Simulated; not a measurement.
## PbClF, a database entry at a rescaled volume

```xyz
6
Lattice="4.0853 0.0000 0.0000 0.0000 4.0853 0.0000 0.0000 0.0000 7.1896" Properties=species:S:1:pos:R:3 pbc="T T T"
Pb    1.0213    1.0213    1.4775
Pb    3.0640    3.0640    5.7121
F     3.0640    1.0213    0.0000
F     1.0213    3.0640    0.0000
Cl    1.0213    1.0213    4.6625
Cl    3.0640    3.0640    2.5271
```

The numbers come from plane-wave PAW DFT: r2SCAN, no spin polarisation, 500 eV, 6×6×4 Γ-centred k points, gaussian occupations (width 0.274 eV). Nothing was relaxed.

(1) Is there a gap, and of what kind?

(2) Are the atoms at rest?

(3) Is it stable against the elements?

(4) What do density and ELF say about some of the short contacts?

(5) Which orbitals make up the band edges?

Origin: a database entry at a rescaled volume. Caveats: no spin-orbit coupling, which can shift this gap by tenths of an eV; wide smearing.

Results:

(1) The gap is 3.91 eV, indirect (the least direct gap found is 3.92 eV).

(2) Nearly at rest: the largest force is 0.034 eV/Å.

(3) -2.03 eV an atom against the elements' usual phases (free molecules for gases, crystals otherwise, with no correction for O₂ or N₂), so it is bound against them; other compounds may still compete. Relaxing would lower it.

(4) Pb–F at 2.52 Å: least valence density 0.24 e/Å³ and ELF 0.10 there, a closed-shell (ionic or weak) contact. F–F at 2.89 Å: least valence density 0.07 e/Å³ and ELF 0.02 there, a closed-shell (ionic or weak) contact. Cl–Pb at 3.07 Å: least valence density 0.15 e/Å³ and ELF 0.12 there, a closed-shell (ionic or weak) contact. Both are smooth PAW fields, read partly inside the augmentation spheres.

(5) Within 0.7 eV of the edges, the states project mainly on Cl p (70 %) and Pb s (18 %) below the gap and on Pb p (82 %) above it.

Cost: the run behind this (6 atoms in its input) took 41 s of wall time on one thread (processor not recorded). The program was a development build.
